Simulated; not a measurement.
**Cd27Te26N: course of a relaxation**

Method: DFT PBE, scalar-relativistic, plane waves, PAW. Settings: 420 eV cutoff, 2×2×2 k-mesh, Gaussian smearing of 0.01 eV, collinear spin.

What was changed: N on a Te site (Wyckoff letter c), charge +0, atoms relaxed at the host's cell.

Spin-orbit coupling is left out, which matters for the bands and energies of heavy elements. The starting moments were lost, and the run ended without a moment.

In a supercell of 54 atoms the defect feels its periodic images, and the cell reads as a metal on the mesh, so a level in the gap can't be told from a carrier in the bands.

Command:

```bash
dft run input.yaml --threads 8 --pin off --max-ram 20480MiB --backend cpu --events-out ev --progress --plain --runs-dir out
```

Input:

```yaml
crystal:
  lattice:
    - [9.9288934647, 0.0, 9.9288934647]
    - [9.9288934647, 9.9288934647, 0.0]
    - [0.0, 9.9288934647, 9.9288934647]
  atoms:
    - { symbol: Cd, position: [0.0, 0.0, 0.0] }
    - { symbol: Cd, position: [0.0, 0.3333333333, 0.0] }
    - { symbol: Cd, position: [0.0, 0.6666666667, 0.0] }
    - { symbol: Cd, position: [0.3333333333, 0.0, 0.0] }
    - { symbol: Cd, position: [0.3320311299, 0.3313927019, 0.0038466001], spin: 0.2 }
    - { symbol: Cd, position: [0.3333333333, 0.6666666667, 0.0] }
    - { symbol: Cd, position: [0.6666666667, 0.0, 0.0] }
    - { symbol: Cd, position: [0.6666666667, 0.3333333333, 0.0] }
    - { symbol: Cd, position: [0.6666666667, 0.6666666667, 0.0] }
    - { symbol: Cd, position: [0.0, 0.0, 0.3333333333] }
    - { symbol: Cd, position: [-0.0089576909, 0.3262571012, 0.3403595017], spin: 0.2 }
    - { symbol: Cd, position: [0.0, 0.6666666667, 0.3333333333] }
    - { symbol: Cd, position: [0.3313539683, -0.0044600413, 0.3324378554], spin: 0.2 }
    - { symbol: Cd, position: [0.3380195432, 0.3392190251, 0.3257189112], spin: 0.2 }
    - { symbol: Cd, position: [0.3333333333, 0.6666666667, 0.3333333333] }
    - { symbol: Cd, position: [0.6666666667, 0.0, 0.3333333333] }
    - { symbol: Cd, position: [0.6666666667, 0.3333333333, 0.3333333333] }
    - { symbol: Cd, position: [0.6666666667, 0.6666666667, 0.3333333333] }
    - { symbol: Cd, position: [0.0, 0.0, 0.6666666667] }
    - { symbol: Cd, position: [0.0, 0.3333333333, 0.6666666667] }
    - { symbol: Cd, position: [0.0, 0.6666666667, 0.6666666667] }
    - { symbol: Cd, position: [0.3333333333, 0.0, 0.6666666667] }
    - { symbol: Cd, position: [0.3333333333, 0.3333333333, 0.6666666667] }
    - { symbol: Cd, position: [0.3333333333, 0.6666666667, 0.6666666667] }
    - { symbol: Cd, position: [0.6666666667, 0.0, 0.6666666667] }
    - { symbol: Cd, position: [0.6666666667, 0.3333333333, 0.6666666667] }
    - { symbol: Cd, position: [0.6666666667, 0.6666666667, 0.6666666667] }
    - { symbol: "N", position: [0.2464435361, 0.257724193, 0.2456670741], spin: 0.2 }
    - { symbol: Te, position: [0.25, 0.5833333333, 0.25] }
    - { symbol: Te, position: [0.25, 0.9166666667, 0.25] }
    - { symbol: Te, position: [0.5833333333, 0.25, 0.25] }
    - { symbol: Te, position: [0.5833333333, 0.5833333333, 0.25] }
    - { symbol: Te, position: [0.5833333333, 0.9166666667, 0.25] }
    - { symbol: Te, position: [0.9166666667, 0.25, 0.25] }
    - { symbol: Te, position: [0.9166666667, 0.5833333333, 0.25] }
    - { symbol: Te, position: [0.9166666667, 0.9166666667, 0.25] }
    - { symbol: Te, position: [0.25, 0.25, 0.5833333333] }
    - { symbol: Te, position: [0.25, 0.5833333333, 0.5833333333] }
    - { symbol: Te, position: [0.25, 0.9166666667, 0.5833333333] }
    - { symbol: Te, position: [0.5833333333, 0.25, 0.5833333333] }
    - { symbol: Te, position: [0.5833333333, 0.5833333333, 0.5833333333] }
    - { symbol: Te, position: [0.5833333333, 0.9166666667, 0.5833333333] }
    - { symbol: Te, position: [0.9166666667, 0.25, 0.5833333333] }
    - { symbol: Te, position: [0.9166666667, 0.5833333333, 0.5833333333] }
    - { symbol: Te, position: [0.9166666667, 0.9166666667, 0.5833333333] }
    - { symbol: Te, position: [0.25, 0.25, 0.9166666667] }
    - { symbol: Te, position: [0.25, 0.5833333333, 0.9166666667] }
    - { symbol: Te, position: [0.25, 0.9166666667, 0.9166666667] }
    - { symbol: Te, position: [0.5833333333, 0.25, 0.9166666667] }
    - { symbol: Te, position: [0.5833333333, 0.5833333333, 0.9166666667] }
    - { symbol: Te, position: [0.5833333333, 0.9166666667, 0.9166666667] }
    - { symbol: Te, position: [0.9166666667, 0.25, 0.9166666667] }
    - { symbol: Te, position: [0.9166666667, 0.5833333333, 0.9166666667] }
    - { symbol: Te, position: [0.9166666667, 0.9166666667, 0.9166666667] }
  host:
    lattice:
      - [0.0, 3.3096311549, 3.3096311549]
      - [3.3096311549, 0.0, 3.3096311549]
      - [3.3096311549, 3.3096311549, 0.0]
    atoms:
      - { symbol: Cd, position: [0.0, 0.0, 0.0] }
      - { symbol: Te, position: [0.75, 0.75, 0.75] }
basis:
  ecutwfc: 420
  xc_grid: 2
kpoints:
  mp_grid: { grid: [2, 2, 2], shift: [0.0, 0.0, 0.0] }
hamiltonian:
  xc: pbe
scf:
  occupations: { method: gaussian, width: 0.01 }
output:
  forces: true
  stress: false
  eigenvalues: true
  populations: true
  charged_corrections:
    defect_position: [0.25, 0.25, 0.25]
    epsilon: [[12.6022, 0.0, 0.0], [0.0, 12.6022, 0.0], [0.0, 0.0, 12.6022]]
  write_density: true
  write_potential: true
  elf: true
  volumetric_format: npy
magnetization:
  spin_polarized: true
relax:
  adjacent_minimum: "off"
  f_tol: 0.025
  max_steps: 45
```

F is the free energy.

Steps:

```csv
step,F − F(1) (eV),largest force component (eV/Å)
1,0.0000,0.904
2,-0.7185,0.724
3,-1.2586,0.571
4,-1.6597,0.501
5,-1.7878,0.539
6,-1.9730,0.478
7,-2.2061,0.574
8,-2.2860,0.519
9,-2.3343,0.042
10,-2.3343,0.042
11,-2.3359,0.003
```

Relaxed structure:

```xyz
54
Lattice="9.9289 0.0000 9.9289 9.9289 9.9289 0.0000 0.0000 9.9289 9.9289" Properties=species:S:1:pos:R:3 pbc="T T T"
Cd   -0.0018    0.0001   -0.0027
Cd    3.2969    3.2997    0.0465
Cd    6.6284    6.6288    0.0480
Cd    3.2970    0.0482    3.2956
Cd    6.2485    3.6729    3.6754
Cd    9.8751    6.6292    3.2968
Cd    6.6293    0.0480    6.6269
Cd    9.8772    3.2997    6.6270
Cd   13.2450    6.6105    6.6080
Cd    0.0488    3.2993    3.2953
Cd    3.6725    6.2519    3.6750
Cd    6.6286    9.8788    3.2971
Cd    3.6721    3.6731    6.2528
Cd    6.2478    6.2523    6.2530
Cd    9.9264    9.9276    6.5841
Cd    6.6295    3.2994    9.8773
Cd    9.9271    6.5883    9.9254
Cd   13.2685    9.9274    9.9272
Cd    0.0481    6.6302    6.6269
Cd    3.2971    9.8809    6.6265
Cd    6.6095   13.2473    6.6082
Cd    3.2969    6.6298    9.8781
Cd    6.5883    9.9293    9.9259
Cd    9.9265   13.2706    9.9268
Cd    6.6098    6.6107   13.2443
Cd    9.9272    9.9296   13.2656
Cd   13.2449   13.2472   13.2443
N     4.9605    4.9626    4.9640
Te    8.1897    8.1919    5.0114
Te   11.6621   11.6631    5.0093
Te    8.1914    5.0130    8.1909
Te   11.5851    8.2717    8.2683
Te   14.8449   11.6629    8.1919
Te   11.6629    5.0132   11.6615
Te   14.8434    8.1925   11.6628
Te   18.1981   11.5864   11.5849
Te    5.0095    8.1946    8.1920
Te    8.2705   11.5867    8.2680
Te   11.6620   14.8456    8.1918
Te    8.2698    8.2712   11.5835
Te   11.5853   11.5868   11.5830
Te   14.8918   14.8932   11.5629
Te   11.6623    8.1943   14.8425
Te   14.8920   11.5657   14.8904
Te   18.2202   14.8931   14.8905
Te    5.0101   11.6635   11.6610
Te    8.1900   14.8431   11.6631
Te   11.5836   18.1987   11.5849
Te    8.1918   11.6637   14.8426
Te   11.5631   14.8935   14.8904
Te   14.8916   18.2207   14.8905
Te   11.5847   11.5873   18.1970
Te   14.8918   14.8934   18.2186
Te   18.1980   18.1987   18.1978
```

The run converged. It took 57 min on 8 threads of Intel(R) Xeon(R) Platinum 8259CL CPU @ 2.50GHz (Skylake/Cascade Lake), with other jobs on the host, peak memory 16 GiB.